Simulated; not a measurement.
CaPtO$_{3}$ in the program, settings compared

The command:

```bash
dft run input.yaml --threads 1 --pin off --max-ram 2560MiB --backend cpu --events-out ev --progress --plain --runs-dir out
```

The input file (plane waves):

```yaml
crystal:
  lattice:
    - [3.118428, 0.0, 0.0]
    - [1.559214, -4.948428, 0.0]
    - [0.0, 0.0, -7.334677]
  atoms:
    - { symbol: O, position: [0.916, 0.168, 0.75] }
    - { symbol: O, position: [0.084, 0.832, 0.25] }
    - { symbol: Ca, position: [0.2508, 0.4984, 0.75] }
    - { symbol: Ca, position: [0.7492, 0.5016, 0.25] }
    - { symbol: O, position: [0.6245, 0.751, 0.9553] }
    - { symbol: O, position: [0.3755, 0.249, 0.4553] }
    - { symbol: O, position: [0.3755, 0.249, 0.0447] }
    - { symbol: O, position: [0.6245, 0.751, 0.5447] }
    - { symbol: Pt, position: [0.0, 0.0, 0.0] }
    - { symbol: Pt, position: [0.0, 0.0, 0.5] }
  symmetry: { tolerance: 0.0003 }
kpoints:
  mp_grid: { grid: [6, 6, 3], shift: [0, 0, 0] }
magnetization:
  spin_polarized: false
scf:
  occupations: { method: fermi_dirac, width: 0.0745 }
hamiltonian:
  pseudopotentials: { kind: paw }
  xc: pbe
basis:
  ecutwfc: 420
output:
  forces: true
  stress: true
  eigenvalues: true
  write_density: true
  write_potential: true
  elf: true
  volumetric_format: npy
```

Origin of the cell: a database entry, scaled a little.

Output of this run (shortened):

```
SCF iter   1: F=—  HF=-32085.131406 eV  Δρ=5.41e-3  dr2=1.80e-2  defer=24
SCF iter   2: F=—  HF=-32085.132321 eV  Δρ=2.55e-3  dr2=4.39e-3  defer=38
SCF iter   3: F=—  HF=-32085.132321 eV  Δρ=6.22e-4  dr2=3.45e-4  defer=38
SCF iter   4: F=—  HF=-32085.132303 eV  Δρ=1.50e-4  dr2=2.35e-5  defer=38
SCF iter   5: F=—  HF=-32085.132262 eV  Δρ=4.15e-5  dr2=1.37e-6  defer=38
SCF iter   6: F=—  HF=-32085.132262 eV  Δρ=1.13e-5  dr2=1.23e-7  defer=38
SCF iter   7: F=-32085.132262 eV  HF=-32085.132262 eV  Δρ=2.36e-6  dr2=4.85e-9
SCF 1 converged in 7 iterations: F = -32085.132262 eV  dr2 = 4.85e-9
SCF converged after 7 iterations
Free energy (F): -32085.132262 eV
Harris-Foulkes:  -32085.132262 eV  (|F-HF|=1.74e-9)
Internal energy: -32085.132239 eV  (E = F + TS)
E sigma→0 (E₀):  -32085.132251 eV
Entropy (-TS):   -0.000023 eV (-0.002 meV/atom)
Fermi energy:    13.245476 eV
--- Per-component energies (eV) ---
  E_band       = -692.755381
  E_kinetic    = 2886.436578
  E_local      = -7317.636716  (includes V_loc(G=0)·N_el)
  E_nonlocal   = 814.294789
  E_hartree    = 2678.750671
  E_xc         = -1243.543446
  E_vxc        = -1516.989540  (∫ρ·V_xc dr)
  E_paw        = -21570.849843  (= ΣΔE_a)
  E_vpaw       = -916.377586  (= ΣTr[D̂ρ^β])
  E_aug_tail   = 0.015351  (compensation charges beyond the density's cutoff)
  E_ewald      = -8332.599622
  E_smearing   = -0.000023  (= −TS)
  Σ components = -32085.132262   (vs F -32085.132262, Δ=0.00e0)
--- Forces (eV/Å), atoms counted from 1 ---
  atom   1  O      0.000000    -0.051840     0.000000
  atom   2  O      0.000000     0.051840     0.000000
  atom   3  Ca     0.000000    -0.201145     0.000000
[… 2 lines left out …]
  atom   6  O      0.000000    -0.996232     0.350493
  atom   7  O      0.000000    -0.996232    -0.350493
  atom   8  O     -0.000000     0.996232    -0.350493
  atom   9  Pt     0.000000    -0.000000     0.000000
  atom  10  Pt     0.000000    -0.000000     0.000000
  max |Σ_I F_I| component: 2.22e-16 eV/Å
--- Stress (GPa, compression-positive) ---
       13.942127       0.000000       0.000000
        0.000000       9.707419       0.000000
        0.000000       0.000000       5.850330
  P = ⅓ Tr σ = 9.8333 GPa (98.333 kbar)
```

The same input was run again with these changes:

1. `scf.convergence.dr2_threshold` default → 1.0e-06; `total_charge` default → 1
2. `total_charge` default → 1; `kpoints.mp_grid.shift` [0, 0, 0] → [0.5, 0.5, 0.5]; `basis.ecutrho_ratio` default → 4
3. `scf.eigensolver.kind` default → davidson
4. `hamiltonian.xc` pbe → r2scan; `kpoints.mp_grid.grid` [6, 6, 3] → [9, 9, 4]

| run | end | SCF iterations | P (GPa) | max force component (eV/Å) | moment (μB) | ΔE(σ→0) (meV/atom) |
| --- | --- | --- | --- | --- | --- | --- |
| base | converged | 7 | 9.83 | 0.996 | – | 0 |
| 1 | converged | 8 | – | 0.760 | – | – |
| 2 | converged | 9 | – | 0.742 | – | – |
| 3 | converged | 6 | 9.83 | 0.996 | – | 0.00 |
| 4 | converged | 8 | 4.40 | 0.835 | – | – |

Energies are compared only where functional, datasets, charge and starting cell are the same.

Caveats of the base run: no spin-orbit coupling, though heavy elements are present.

Run 1: charged cell with a uniform background, whose pressure depends on convention; no moments, though an odd count or open d shells may carry them; the SCF threshold is loose for forces; the k mesh is coarse if the cell is a metal.
Run 2: charged cell with a uniform background, whose pressure depends on convention; no moments, though an odd count or open d shells may carry them; the k mesh is coarse if the cell is a metal; the k mesh keeps only part of the crystal's symmetry.
Run 4: the cutoff lies below the datasets' advice.

Time of the base run: 6.6 s on 1 thread of Intel(R) Xeon(R) 6975P-C (Granite Rapids), on a shared host, peak memory 0.45 GiB, from the program's own first density.
